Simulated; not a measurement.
ZrN, space group P6_3/mmc, a band structure

With the program, Python API.

`zrn.vasp`
```text
ZrN
1.0
   3.18724614    0.00000000    0.00000000
  -1.59362307    2.76023613    0.00000000
   0.00000000    0.00000000    5.49017149
Zr N
2 2
Direct
   0.33333333    0.66666667    0.25000000
   0.66666667    0.33333333    0.75000000
   0.00000000    0.00000000    0.00000000
   0.00000000    0.00000000    0.50000000
```

The cells in order, each with its output:

```python
import dft as az
from ase.io import read
import matplotlib.pyplot as plt
import numpy as np
```

```python
atoms = read('zrn.vasp', format='vasp')
system = az.Crystal.from_ase(atoms)
```

```python
# high-symmetry points in fractions of the reciprocal vectors
path = [
    ('G', (0.0, 0.0, 0.0)),
    ('M', (0.5, 0.0, 0.0)),
    ('K', (0.33333, 0.33333, 0.0)),
    ('G', (0.0, 0.0, 0.0)),
    ('A', (0.0, 0.0, 0.5)),
]
setup = (
    system.calculation()
    .occupations(az.OccupationsMethod.COLD, width=0.1)
    .functional('lda')
    .kpoints(9, 9, 5)
    .basis(420)
    .pseudopotentials('paw')
    .band_structure([point for _, point in path], intervals=6)
    .scf(extra_bands=8)
)
def show(event):
    row = event['data']
    if event['event'] == 'scf_iter' and row.get('harris_foulkes_ev') is not None:
        print(f'  iteration {row["iter"]:3d}  Harris-Foulkes {row["harris_foulkes_ev"]:.5f} eV  residual {row["dr2_ev"]:.2e}')
```

```python
outcome = setup.session().plan().execute(on_event=show)
r = outcome.report
```

      iteration   1  Harris-Foulkes -8910.42110 eV  residual 1.30e-02
      iteration   2  Harris-Foulkes -8910.41794 eV  residual 3.14e-03
      iteration   3  Harris-Foulkes -8910.41735 eV  residual 5.44e-05
      iteration   4  Harris-Foulkes -8910.41734 eV  residual 3.53e-06
      iteration   5  Harris-Foulkes -8910.41734 eV  residual 9.09e-08

```python
type(outcome).__name__, type(r).__name__
```

    ('RunOutcome', 'dict')

```python
r['kweights']
```

    [0.0024691358024691358, 0.0049382716049382715, 0.0049382716049382715, 0.014814814814814815,
     0.02962962962962963, 0.02962962962962963, 0.014814814814814815, 0.02962962962962963,
     0.02962962962962963, 0.014814814814814815, 0.02962962962962963, 0.02962962962962963,
     0.014814814814814815, 0.02962962962962963, 0.02962962962962963, 0.014814814814814815,
     0.02962962962962963, 0.02962962962962963, 0.02962962962962963, 0.05925925925925926,
     0.05925925925925926, 0.02962962962962963, 0.05925925925925926, 0.05925925925925926,
     0.014814814814814815, 0.02962962962962963, 0.02962962962962963, 0.014814814814814815,
     0.02962962962962963, 0.02962962962962963, 0.02962962962962963, 0.05925925925925926,
     0.05925925925925926, 0.0049382716049382715, 0.009876543209876543, 0.009876543209876543]

```python
energy = r['free_energy_ev']
print('F of the ZrN cell: {:.6f} eV = {:.6f} Ry = {:.6f} Ha'.format(energy, energy / 13.605693, energy / 27.211386))
print('Fermi level {:.4f} eV, {} k-points, {} symmetry operations'.format(r['fermi_energy_ev'], r['n_kpoints'], r['n_symmetry_ops']))
```

    F of the ZrN cell: -8910.417344 eV = -654.903601 Ry = -327.451801 Ha
    Fermi level 17.0648 eV, 36 k-points, 24 symmetry operations

```python
bands = outcome.band_structure()
fermi = bands.fermi_energy_ev
print(f'zero of the bands: {fermi:.3f} eV, the Fermi level found on the SCF mesh')
reciprocal = 2 * np.pi * np.linalg.inv(outcome.lattice.cell_ang).T
steps = np.linalg.norm(np.diff(bands.kpoints_frac @ reciprocal, axis=0), axis=1)
distance = np.concatenate([[0], np.cumsum(steps)])
fig, ax = plt.subplots(figsize=(5, 4))
for channel, colour in zip(bands.channels, ('C0', 'C3')):
    ax.plot(distance, channel.eigenvalues_ev - fermi, colour, lw=1)
ax.set_xticks(distance[::6], [label for label, _ in path])
ax.set(ylim=(-8, 8), ylabel='E - E_F (eV)', xlim=(0, distance[-1]))
ax.grid(axis='x')
fig.savefig('bands.png', dpi=100)
first = bands.channels[0].eigenvalues_ev - fermi
near = np.argsort(np.abs(first.mean(axis=0)))[:4]
for band in sorted(near):
    print(f'band {band + 1}: {first[:, band].min():.3f} to {first[:, band].max():.3f} eV')
```

    zero of the bands: 17.065 eV, the Fermi level found on the SCF mesh
    band 17: -2.263 to 1.547 eV
    band 18: -0.505 to 2.203 eV
    band 19: 0.358 to 3.454 eV
    band 20: 1.327 to 3.681 eV

Notes:
- Absolute energies stand on the zero of these potentials, so only differences at equal settings mean something. A total without «per atom» is that of the cell as typed.
- Spin is left out of this run.
- The computed bands are complete only to about 3.6 eV above the Fermi level.
- The mesh is modest for a metal, so energies can be off by several to tens of meV an atom and pressures by half a GPa or more; differences at equal mesh fare better.
- The zero of the levels is a convention of the potentials, so an absolute Fermi energy is no work function.
- The structure comes from a database of computed cells and needn't be a stable or known phase.
- Levels are Kohn-Sham eigenvalues on this mesh, without spin-orbit coupling.
- Timing: 3.6 s on 1 thread of Arm Neoverse V2, with other jobs on the host, peak memory 0.46 GiB.
